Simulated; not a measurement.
# ScPt: response to strain

Aim: deform ScPt (z strained by -1.5 % at fixed volume) and compute stress, forces and field gradients with LAPW, PAW and all-electron datasets made for the crystal.

Method: DFT PBE, scalar-relativistic.

### Step 1. The starting structure

Symmetry: Pm-3m, No. 221, cubic system. The conventional cell has a = 3.270 Å, b = 3.270 Å, c = 3.270 Å, α = 90.00°, β = 90.00°, γ = 90.00°. Sc (site symmetry m-3m) has 8 Pt at 2.83 Å as nearest neighbours. Pt (site symmetry m-3m) has 8 Sc at 2.83 Å as nearest neighbours.

Structure file:

```xyz
2
Lattice="3.2700 0.0000 0.0000 0.0000 3.2700 0.0000 0.0000 0.0000 3.2700" Properties=species:S:1:pos:R:3 pbc="T T T"
Sc    1.6350    1.6350    1.6350
Pt    0.0000    0.0000    0.0000
```

Atoms are numbered in the order of the input: Sc1, Pt2.

### Step 2. The deformed structure

Space group Pm-3m before, P4/mmm after.

### Step 3. Full-potential LAPW

Contents of input.yaml:

```yaml
crystal:
  lattice:
    - [3.2948044009, 0.0, 0.0]
    - [0.0, 3.2948044009, 0.0]
    - [0.0, 0.0, 3.22095]
  atoms:
    - { symbol: Sc, position: [0.5, 0.5, 0.5] }
    - { symbol: Pt, position: [0.0, 0.0, 0.0] }
kpoints:
  mp_grid: { grid: [11, 11, 11] }
scf:
  occupations: { method: fermi_dirac, width: 0.08 }
hamiltonian:
  xc: pbe
  pseudopotentials: { kind: all_electron, lapw: { basis_error: 0.00025 } }
output:
  forces: true
  stress: true
  eigenvalues: true
```

### Step 4. PAW with frozen cores

input.yaml, as its differences from that of step 3:

```diff
@@ -14,3 +14,3 @@
   xc: pbe
-  pseudopotentials: { kind: all_electron, lapw: { basis_error: 0.00025 } }
+  pseudopotentials: { kind: paw }
 output:
@@ -19 +19,2 @@
   eigenvalues: true
+  efg: { contact_densities: true }
```

### Step 5. All-electron PAW on datasets made for the crystal

input.yaml, as its differences from that of step 4:

```diff
@@ -14,3 +14,3 @@
   xc: pbe
-  pseudopotentials: { kind: paw }
+  pseudopotentials: { kind: all_electron, datasets: crystal }
 output:
```

(Steps that only read results are left out.)

What does the calculation give? Wanted: pressure; largest shear or deviatoric stress.

As calculated:

| quantity | value |
| --- | --- |
| pressure | LAPW 4.36, PAW 4.35, crystal datasets 4.36 GPa |
| largest shear or deviatoric stress (LAPW) | 1.81 GPa |

What this shows: The largest part of the stress beyond the pressure is 1.81 GPa in size, in the zz component; the atoms are carried along and not relaxed. No run of the undeformed cell stands beside it, so the pressure holds what the given cell had before the change. PAW: stress within 0.01 GPa of LAPW. Crystal datasets: stress within 0.01 GPa of LAPW. Spin-orbit coupling is left out, though the cell holds Pt; in elements this heavy it can shift bands and gaps by tenths of an eV.

Cost: 3 timed runs behind this (inputs of 2 atoms) needed 3.5 to 29 s of wall time each, on one thread (processor not recorded). The program was a development build.
